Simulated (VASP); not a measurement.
# YCu (Pm-3m) in VASP: notebook, part 2 of 2

VASP 6.6.1. Earlier steps stand in the parts before.

### 3 Relaxation of cell and atoms, PBEsol, spin-orbit coupling, no magnetisation

The input, INCAR:

```
ALGO = Normal ; EDIFF = 1E-6
EDIFFG = -0.01 ; ENCUT = 600
GGA = PS ; GGA_COMPAT = F
IBRION = 2 ; ISIF = 3
ISMEAR = -1 ; LASPH = T
LCHARG = F ; LMAXMIX = 4
LNONCOLLINEAR = T ; LORBIT = 11
LREAL = F ; LSORBIT = T
LWAVE = F ; MAGMOM = 0 0 0 0 0 0
NELM = 80 ; NSW = 40
PREC = Accurate ; SIGMA = 0.05
```

The input, KPOINTS:

```
k-points
0
Gamma
  6 6 6
```

The input, POSCAR:

```
YCu
1.0
    3.4581153900      0.0000000000      0.0000000000
    0.0000000000      3.4581153900      0.0000000000
    0.0000000000      0.0000000000      3.4581153900
Y Cu
1 1
Direct
    0.0000000000      0.0000000000      0.0000000000
    0.5000000000      0.5000000000      0.5000000000
```

Potentials or basis: VASP PAW PBE potentials, release 64 (Y_sv, Cu).

Started as:

```sh
cat potpaw_PBE.64/Y_sv/POTCAR potpaw_PBE.64/Cu/POTCAR > POTCAR
mpirun -np 1 vasp_ncl > vasp.out
```

OUTCAR:

```text
EDIFF = 1E-6
   EDIFFG = -0.01
   ENCUT = 600
   GGA = PS
   IBRION = 2
   ISIF = 3
   ISMEAR = -1
   LASPH = T
   LNONCOLLINEAR = T
   LORBIT = 11
   LREAL = F
   LSORBIT = T
   NELM = 80
   NSW = 40
   PREC = Accurate

 ion  position               nearest neighbor table
   1  0.000  0.000  0.000-   2 2.99   2 2.99   2 2.99   2 2.99   2 2.99   2 2.99   2 2.99   2 2.99

   2  0.500  0.500  0.500-   1 2.99   1 2.99   1 2.99   1 2.99   1 2.99   1 2.99   1 2.99   1 2.99

  LATTYP: Found a simple cubic cell.
 ALAT       =     3.4581153900

  Lattice vectors:

 A1 = (   3.4581153900,   0.0000000000,   0.0000000000)
 A2 = (   0.0000000000,   3.4581153900,   0.0000000000)
 A3 = (   0.0000000000,   0.0000000000,   3.4581153900)

Analysis of symmetry for initial positions (statically):
=====================================================================
 Subroutine PRICEL returns:
 Original cell was already a primitive cell.

 Routine SETGRP: Setting up the symmetry group for a
 simple cubic supercell.

 Subroutine GETGRP returns: Found 48 space group operations
 (whereof 48 operations were pure point group operations)
 out of a pool of 48 trial point group operations.

The static configuration has the point symmetry O_h .

Analysis of symmetry for dynamics (positions and initial velocities):
=====================================================================
 Subroutine PRICEL returns:
 Original cell was already a primitive cell.

 Routine SETGRP: Setting up the symmetry group for a
 simple cubic supercell.

 Subroutine GETGRP returns: Found 48 space group operations
 (whereof 48 operations were pure point group operations)
 out of a pool of 48 trial point group operations.

The dynamic configuration has the point symmetry O_h .
[... 375 lines left out ...]
 Fermi energy:         4.7158772168

 k-point     1 :       0.0000    0.0000    0.0000
  band No.  band energies     occupation
      1     -37.6999      1.00000
      2     -37.6999      1.00000
      3     -18.4702      1.00000
      4     -18.4702      1.00000
      5     -17.0465      1.00000
      6     -17.0465      1.00000
[... 678 lines left out ...]
  FREE ENERGIE OF THE ION-ELECTRON SYSTEM (eV)
  ---------------------------------------------------
  free  energy   TOTEN  =       -11.6455566238 eV

  energy  without entropy=      -11.6404879109  energy(sigma->0) =      -11.64302227

 reached required accuracy - stopping structural energy minimisation

 Spin-Orbit-Coupling matrix elements

 Ion:    1  E_soc:     -0.0989762
 l=   1
     0.0000000    -0.0163299    -0.0163299
    -0.0163299     0.0000000    -0.0163299
    -0.0163299    -0.0163299     0.0000000
 l=   2
     0.0000000    -0.0000340     0.0000000    -0.0000340    -0.0001321
    -0.0000340     0.0000000    -0.0000991    -0.0000340    -0.0000330
     0.0000000    -0.0000991     0.0000000    -0.0000991     0.0000000
    -0.0000340    -0.0000340    -0.0000991     0.0000000    -0.0000330
    -0.0001321    -0.0000330     0.0000000    -0.0000330     0.0000000
 l=   3
     0.0000000    -0.0000000     0.0000000     0.0000000     0.0000000    -0.0000000    -0.0000000
    -0.0000000     0.0000000    -0.0000000     0.0000000    -0.0000000    -0.0000000    -0.0000000
     0.0000000    -0.0000000     0.0000000    -0.0000000    -0.0000000     0.0000000     0.0000000
     0.0000000     0.0000000    -0.0000000     0.0000000    -0.0000000     0.0000000     0.0000000
     0.0000000    -0.0000000    -0.0000000    -0.0000000     0.0000000     0.0000000     0.0000000
    -0.0000000    -0.0000000     0.0000000     0.0000000     0.0000000     0.0000000    -0.0000000
    -0.0000000    -0.0000000     0.0000000     0.0000000     0.0000000    -0.0000000     0.0000000

 Ion:    2  E_soc:     -0.0126745
 l=   1
     0.0000000    -0.0001925    -0.0001925
    -0.0001925     0.0000000    -0.0001925
    -0.0001925    -0.0001925     0.0000000
 l=   2
     0.0000000    -0.0003741     0.0000000    -0.0003741    -0.0015458
    -0.0003741     0.0000000    -0.0011593    -0.0003741    -0.0003864
     0.0000000    -0.0011593     0.0000000    -0.0011593     0.0000000
    -0.0003741    -0.0003741    -0.0011593     0.0000000    -0.0003864
    -0.0015458    -0.0003864     0.0000000    -0.0003864     0.0000000
 l=   3
     0.0000000     0.0000000     0.0000000     0.0000000     0.0000000     0.0000000     0.0000000
     0.0000000     0.0000000     0.0000000     0.0000000     0.0000000     0.0000000     0.0000000
     0.0000000     0.0000000     0.0000000     0.0000000     0.0000000     0.0000000     0.0000000
     0.0000000     0.0000000     0.0000000     0.0000000     0.0000000     0.0000000     0.0000000
     0.0000000     0.0000000     0.0000000     0.0000000     0.0000000     0.0000000     0.0000000
     0.0000000     0.0000000     0.0000000     0.0000000     0.0000000     0.0000000     0.0000000
     0.0000000     0.0000000     0.0000000     0.0000000     0.0000000     0.0000000     0.0000000

 total charge

# of ion       s       p       d       f       tot
--------------------------------------------------
    1        2.276   6.346   0.974   0.029   9.624
    2        0.548   0.302   9.113   0.000   9.964
--------------------------------------------------
tot          2.825   6.648  10.087   0.029  19.588

 magnetization (x)

# of ion       s       p       d       f       tot
--------------------------------------------------
    1        0.000   0.000   0.000  -0.000   0.000
    2        0.000   0.000   0.000   0.000   0.000
--------------------------------------------------
tot          0.000   0.000   0.000  -0.000   0.000

 magnetization (y)

# of ion       s       p       d       f       tot
--------------------------------------------------
    1        0.000   0.000   0.000  -0.000   0.000
    2       -0.000   0.000  -0.000   0.000  -0.000
--------------------------------------------------
tot          0.000   0.000  -0.000  -0.000   0.000

 magnetization (z)

# of ion       s       p       d       f       tot
--------------------------------------------------
    1        0.000   0.000   0.000  -0.000   0.000
    2        0.000  -0.000   0.000   0.000  -0.000
--------------------------------------------------
tot          0.000   0.000   0.000  -0.000   0.000
```

OSZICAR:

```text
N       E                     dE             d eps       ncg     rms          rms(c)
DAV:   1     0.190992989646E+03    0.19099E+03   -0.10957E+04  1200   0.203E+03
DAV:   2     0.410860776933E+01   -0.18688E+03   -0.18157E+03  1212   0.440E+02
[... 59 lines left out ...]
       N       E                     dE             d eps       ncg     rms          rms(c)
DAV:   1    -0.116455813534E+02   -0.28245E-04   -0.36383E-04  1416   0.377E-01    0.487E-02
DAV:   2    -0.116455865967E+02   -0.52433E-05   -0.36048E-04  1512   0.456E-01    0.443E-02
DAV:   3    -0.116455580200E+02    0.28577E-04   -0.11940E-04  1234   0.275E-01    0.109E-02
DAV:   4    -0.116455566267E+02    0.13934E-05   -0.18971E-05  1722   0.336E-02    0.154E-02
DAV:   5    -0.116455566238E+02    0.28172E-08   -0.17828E-06  1138   0.934E-03
   6 F= -.11645557E+02 E0= -.11643022E+02  d E =-.367204E-05  mag=     0.0000     0.0000     0.0000
```

CONTCAR:

```text
YCu
   1.00000000000000
     3.4294199610986027    0.0000000000000000   -0.0000000000000000
     0.0000000000000000    3.4294199610986027    0.0000000000000000
     0.0000000000000000    0.0000000000000000    3.4294199610986027
  Y               Cu
     1     1
Direct
     0.0000000000000000    1.0000000000000000    0.0000000000000000
     0.5000000000000000    0.5000000000000000    0.5000000000000000

  0.00000000E+00  0.00000000E+00  0.00000000E+00
  0.00000000E+00  0.00000000E+00  0.00000000E+00
```

Run time: 8.9 min. Hardware: 1 thread of Intel Xeon Platinum 8375C at 2.90GHz (Ice Lake), shared host; peak memory 0.3 GiB.

What came out:

* Free energy: -11.6456 eV
* Relaxed volume: 20.17 Å³/atom
* Relaxed cell: a = 3.429 Å, b = 3.429 Å, c = 3.429 Å, α = 90.00°, β = 90.00°, γ = 90.00°
* Space group after relaxing (to 0.05 Å): Pm-3m (No. 221)
* Energy gained by relaxing: 3.1 meV/atom
* Ionic steps: 6
* Pressure after relaxing: -0.1 GPa
* Valence electrons inside the program's atomic spheres: Y 9.62; Cu 9.96

The path:
```
step  energy change (eV)  largest force (eV/Å)  pressure (GPa)  volume (Å³)
   1              0.0000                0.0000           -1.92        41.35
   2             -0.0052                0.0000            0.99        39.89
   3             -0.0063                0.0000            0.10        40.32
   4             -0.0062                0.0000           -0.15        40.37
   5             -0.0063                0.0000           -0.17        40.34
   6             -0.0063                0.0000           -0.08        40.33
```

Final structure:
```
Y Cu
1.0
     3.42942    0.00000    0.00000
     0.00000    3.42942    0.00000
     0.00000    0.00000    3.42942
Y Cu
1 1
Cartesian
  0.0000 3.4294 0.0000
  1.7147 1.7147 1.7147
```

Caveat: the PAW data sets were made with another functional, which shifts forces and pressure a little.
